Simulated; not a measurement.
The system is BaCo2As2.

```
Ba As Co
1.0
    -2.00097    2.00097    6.19561
     2.00097   -2.00097    6.19561
     2.00097    2.00097   -6.19561
Ba As Co
1 2 2
Direct
  0.00000 0.00000 0.00000
  0.34292 0.34292 0.00000
  0.65708 0.65708 0.00000
  0.25000 0.75000 0.50000
  0.75000 0.25000 0.50000
```

The cell is a database's computed one.

```yaml
Program: an electronic-structure code
Task: relaxation of cell and atoms
Functional: PBEsol
Potentials_or_basis: built-in PAW
Cutoff: "420 eV (not typed: the program's choice for these potentials)"
k_mesh: 9 × 9 × 9
Occupations: fermi-dirac, width 0.05 eV
Spin: collinear spin, ferromagnetic start
Starting_moments: "[0.0, 0.0, 0.0, 2.0, 2.0] μB"
```

At the start: volume 19.85 Å³/atom.

Where does the relaxation end?

It ends after 10 steps and the volume is 18.64 Å³/atom (-6.1 %); space group I4/mmm (No. 139, to 0.05 Å); moment 0.13 μB per cell.

Step by step:
| step | energy change (eV) | largest force (eV/Å) | volume (Å³) |
| --- | --- | --- | --- |
| 1 | 0.0000 | 0.2631 | 99.23 |
| 2 | -0.0683 | 0.1616 | 93.14 |
| 3 | -0.0818 | 0.0168 | 94.12 |
| 4 | -0.0881 | 0.0715 | 94.14 |
| 5 | -0.0905 | 0.0291 | 93.93 |
| 6 | -0.0915 | 0.0128 | 93.64 |
| 7 | -0.0924 | 0.0204 | 93.10 |
| 8 | -0.0925 | 0.0051 | 93.08 |
| 9 | -0.0925 | 0.0015 | 93.21 |
| 10 | -0.0916 | 0.0015 | 93.21 |

Final structure:
```yaml
crystal:
  lattice:
    - [-1.90989, 1.90989, 6.38837]
    - [1.90989, -1.90989, 6.38837]
    - [1.90989, 1.90989, -6.38837]
  atoms:
    - { symbol: Ba, position: [0.00000, 0.00000, 0.00000] }
    - { symbol: As, position: [0.34998, 0.34998, 0.00000] }
    - { symbol: As, position: [0.65002, 0.65002, 0.00000] }
    - { symbol: Co, position: [0.25000, 0.75000, 0.50000] }
    - { symbol: Co, position: [0.75000, 0.25000, 0.50000] }
```

Caveat: the plane-wave basis is chosen anew once the cell has moved, so the energies of steps on either side of that aren't comparable; the PAW data sets come from PBE, with cores solved anew for the run's functional, which leaves a small shift of forces and pressure; the starting moments weren't kept.

Timing: the PBEsol cell relaxation behind this (5 atoms in its input) took 5.6 min on 2 threads of Intel Xeon Platinum 8259CL (Skylake/Cascade Lake), with a peak memory of 0.86 GiB. Launch command: `dft run input.yaml --threads 2 --pin off --max-ram 5632MiB --backend cpu --events-out ev --progress --plain --runs-dir out`. The host was shared, and the program was a development build.
